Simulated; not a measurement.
# Be₃N₂: field gradients at two levels of theory

Cell: a structure deposited in the COD whose atoms were relaxed with PBE, the cell held.

Space group Ia-3 (No. 206); a = 8.1452 Å.

```csv
site,Wyckoff,site symmetry,x,y,z
Be,48e,1,0.3862,0.1455,0.3800
N25,24d,2..,0.4790,0.5000,0.7500
N37,8b,.-3.,0.2500,0.2500,0.2500
```

One atom of each set is listed; the run and its k-mesh use a cell of 40 atoms with edges of 7.05, 7.05, 7.05 Å.

First run. Computed with an electronic-structure code: DFT, PBE, plane waves and PAW, scalar-relativistic, 420 eV cutoff, Γ-centred 5×5×5 k-points, Fermi–Dirac smearing 0.02 eV.

| site | V_zz (10²¹ V/m²) | η |
| --- | --- | --- |
| Be | 0.27 | 0.96 |
| N25 | 0.61 | 0.37 |
| N37 | -1.26 | 0.00 |

Second run. The same atoms and settings, except that the functional is r2SCAN and the cutoff is 500 eV.

Question: Given the first result, estimate the second.

Answer: 

| site | V_zz | η | change of V_zz |
| --- | --- | --- | --- |
| Be | 0.28 | 0.95 | +0.01 |
| N25 | 0.61 | 0.36 | 0.00 |
| N37 | -1.25 | 0.00 | +0.01 |

No V_zz moves by more than 0.01.

Of two timed runs behind this (inputs of 40 atoms), the shorter took 34 s of wall time and the longer 44 s, on one thread of Intel Xeon 6975P-C (Granite Rapids). The hosts were shared, and the program was a development build.
